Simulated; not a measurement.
**HgTe: stiffness from a series of strains**

```xyz
2
Lattice="0.0000 2.9215 2.9215 2.9215 0.0000 2.9215 2.9215 2.9215 0.0000" Properties=species:S:1:pos:R:3 pbc="T T T"
Hg    0.0000    0.0000    0.0000
Te    2.9215    2.9215    2.9215
```

Atoms are numbered in the order listed.

The conventional cell has a = 5.843 Å, b = 5.843 Å, c = 5.843 Å, α = 90.00°, β = 90.00°, γ = 90.00°. Hg (atom 1) is surrounded by 6 Te at 2.92 Å. Te (atom 2) has 6 Hg at 2.92 Å as nearest neighbours.

The cell comes from COD entry 1538296, which wasn't checked; take it as a given geometry.

Spin–orbit coupling is left out, though it moves levels of the heavy atoms by tenths of an eV or more.

Computed with an electronic-structure code, DFT, PBEsol, all-electron LAPW, scalar-relativistic.

The runs use a Γ-centred 12×12×12 k mesh, Fermi–Dirac smearing of 0.08 eV, basis error target 1 meV/atom, no spin polarisation.

The strain is applied along the Cartesian axes of the cell as listed (the other components stay zero). Fractional coordinates are held (clamped ions).

σ is the change of stress from the unstrained cell, whose pressure is 6.07 GPa (positive in compression); in σ tension is positive, so slopes are stress–strain coefficients at that pressure. In a metal the k mesh adds noise.

Only quantities that a quadratic follows smoothly over the whole series are listed; rougher ones are left out.

```
εxx = εyy  σzz (GPa)  σxx (GPa)
  -0.0200      -2.45      -4.85
   0.0000       0.00       0.00
   0.0100       1.07       1.98
   0.0200       2.05       3.72
```

Question: Fit the series and read off the stiffness at zero strain.

Answer: Least-squares fits y = p0 + p1 x + p2 x² to the rows give σzz (GPa): p1 = 112, p2 = -500; σxx (GPa): p1 = 214, p2 = -1400. So 2 C12 = 112 GPa and C11 + C12 = 214 GPa.

Question: One run, at εxx = εyy = -0.0100, is withheld. Predict its row.

Answer: The fits give -1.18, -2.29; the run gave -1.17, -2.26.

Cost: 5 timed runs behind this (inputs of 2 atoms) needed 31 to 76 s of wall time each (median 66 s), on one thread of Arm Neoverse V1 or Intel Xeon 6975P-C (Granite Rapids). Launch command: `dft run input.yaml --threads 1 --pin off --max-ram 3072MiB --backend cpu --events-out ev --progress --plain --runs-dir out`. The hosts were shared, and the program was a development build.
